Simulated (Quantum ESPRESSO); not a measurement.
PtS2: equation of state with PBE

PtS2:

```
Pt S
1.0
     3.54320    0.00000    0.00000
    -1.77160    3.06850    0.00000
     0.00000    0.00000    5.03880
Pt S
1 2
Direct
  0.00000 0.00000 0.00000
  0.66667 0.33333 0.77300
  0.33333 0.66667 0.22700
```

```yaml
Program: Quantum ESPRESSO 7.5
Task: equation of state
Functional: PBE
Potentials_or_basis: SSSP 1.3 efficiency PBE
Cutoff: 748 eV
Density_cutoff: 5987 eV
k_mesh: 9 × 9 × 5
Occupations: fermi-dirac, width 0.05 eV
Spin: no spin polarisation
```

The equilibrium volume is 19.72 Å³/atom (rough: see the caveat) and the bulk modulus at fixed shape and positions is 124 GPa (rough).

Energy against volume, from the lowest point:
```
volume (Å³/atom)  energy (meV/atom)
          17.165             164.03
          17.531             114.87
          17.896              75.71
          18.261              45.51
          18.626              23.37
          18.992               8.44
          19.357               0.00
```

All runs of the series together: 5.1 min on 1 thread of Arm Neoverse V2, with other jobs on the host.

Caveat: the minimum lies near or beyond the end of the volumes run; the cell was scaled at fixed shape and fractional positions, which overstates the stiffness of a crystal with free parameters, most of all of layers and chains. Spin-orbit coupling is left out, which matters for the levels of Pt.
